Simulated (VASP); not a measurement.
Si:

```
CELL_PARAMETERS angstrom
0.00000 2.72185 2.72185
2.72185 0.00000 2.72185
2.72185 2.72185 0.00000
ATOMIC_POSITIONS crystal
Si 0.50000 0.50000 0.50000
Si 0.75000 0.75000 0.75000
```

- Program: VASP 6.6.1
- Task: single point
- Functional: PBEsol
- Potentials or basis: VASP PAW PBE potentials, release 64 (Si)
- Cutoff: 520 eV
- k mesh: 8 × 8 × 8
- Occupations: fermi-dirac, width 0.05 eV
- Spin: no spin polarisation

On this cell: pressure -0.4 GPa; largest force zero by symmetry; band gap on the k mesh 0.51 eV, indirect (least direct gap 2.51 eV).

The same run follows on a disturbed copy (atoms moved at random, drawn with an rms of 0.05 Å):

```
Si
1.0
     0.00000    2.72185    2.72185
     2.72185    0.00000    2.72185
     2.72185    2.72185    0.00000
Si
2
Cartesian
  2.7015 2.7558 2.7182
  4.0713 4.0494 4.0713
```

Problem. What does the disturbed cell give?

Solution. The energy moves by +15.4 meV/atom; pressure -0.3 GPa; largest force 0.885 eV/Å; band gap on the k mesh 0.11 eV, indirect (least direct gap 1.99 eV).

Forces in eV/Å, atoms in the order of the input:
```
Si   0.097 -0.876 -0.082
Si  -0.097  0.876  0.082
```

Stress tensor (GPa, compression positive):
```
-0.16  0.25  2.60
 0.25 -0.44 -0.30
 2.60 -0.30 -0.16
```

Caveats: the PAW data sets were made with another functional, which shifts forces and pressure a little.

A k mesh can miss the band edges.

Timing: of two timed runs behind this (PBEsol single point; inputs of 2 atoms), the shorter took 23 s of wall time and the longer 2.5 min, on one MPI rank of Intel Xeon Platinum 8375C (Ice Lake). Launch command: `mpirun -np 1 vasp_std > vasp.out`. The hosts were shared with other jobs, which can slow a run.
